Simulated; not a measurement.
Take a crystal in which In has been replaced by B on all its sites, with the cell rescaled by a rough guess (in some cases also distorted within its space group) and nothing relaxed:

```
B P
1.0
     3.70240    0.00000    0.00000
    -1.85120    3.20637    0.00000
     0.00000    0.00000    6.07574
B P
2 2
Direct
  0.66667 0.33333 0.50020
  0.33333 0.66667 0.00020
  0.66667 0.33333 0.87480
  0.33333 0.66667 0.37480
```

Level of theory: DFT PBE, scalar-relativistic, plane waves, PAW.

Cutoff 420 eV; k points 9×9×6 on the computed 4-atom cell (Γ-centred); Gaussian smearing, width 0.02 eV; no spin polarisation.

(1) Will this cell want to expand or contract, and how hard?

(2) Is it a metal on this mesh?

(3) What is its energy against the elements in their standard states?

An odd mesh misses points on the zone edge, so a gap read on it can be too wide.

Answers

(1) The pressure is -29.1 GPa (positive in compression), so the cell would contract.

(2) No: the gap is 1.19 eV, the least direct gap 1.19 eV.

(3) +0.406 eV/atom at this unrelaxed geometry, with the elements in the same functional.

This wurtzite form isn't the usual stable structure of the compound.

Timing: 3 timed runs behind this (inputs of 4 to 12 atoms) needed 0.82 to 5.6 s of wall time each, on 1 to 8 threads (processor not recorded). Of these: PBE single point, 5.5 s on one thread. The program was a development build.
